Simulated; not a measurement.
# CsHgBr3 under changes of volume

One of the cells (38.420 Å³/atom); the others are scaled copies at fixed shape and fractional positions:

```xyz
5
Lattice="5.7700 0.0000 0.0000 0.0000 5.7700 0.0000 0.0000 0.0000 5.7700" Properties=species:S:1:pos:R:3 pbc="T T T"
Hg    2.8850    2.8850    2.8850
Cs    0.0000    0.0000    0.0000
Br    2.8850    2.8850    0.0000
Br    2.8850    0.0000    2.8850
Br    0.0000    2.8850    2.8850
```

```yaml
Program: an electronic-structure code
Functional: PBE
Potentials_or_basis: built-in PAW
Cutoff: "420 eV (not typed: the program's choice for these potentials)"
k_mesh: 5 × 5 × 5
Occupations: fermi-dirac, width 0.05 eV
Spin: no spin polarisation
```

| volume (Å³/atom) | energy over the lowest point (meV/atom) | pressure (GPa) |
| --- | --- | --- |
| 36.115 | 0.40 | 0.3 |
| 36.883 | 0.00 | -0.2 |
| 37.652 | 1.81 | -0.6 |
| 38.420 | 5.56 | -1.0 |
| 39.188 | 10.99 | -1.3 |
| 39.957 | 17.91 | -1.6 |
| 40.725 | ? | ? |

Problem. What does the run at 40.725 Å³/atom give?

Solution. Energy over the lowest point 26.12 meV/atom; pressure -1.8 GPa.

Worked out: A Birch-Murnaghan fit of order 3 (a polynomial in V^(-2/3)) to the other rows has its minimum at 36.63 Å³/atom with B0 = V·E''(V) = 23 GPa and B' = 5.4. It gives 26.10 meV/atom at 40.725 Å³/atom, against the run's 26.12, and -dE/dV = -1.8 GPa, against -1.8.

Energies are extrapolated to zero smearing.

Cost: 7 timed runs behind this (PBE single point; inputs of 5 atoms) took 1.5 to 2 s of wall time each (median 1.5 s), on 2 threads of Arm Neoverse V2. Launch command: `dft run input.yaml --threads 2 --pin off --max-ram 5120MiB --backend cpu --events-out ev --progress --plain --runs-dir out`. The hosts were shared with other jobs. The program was a development build.
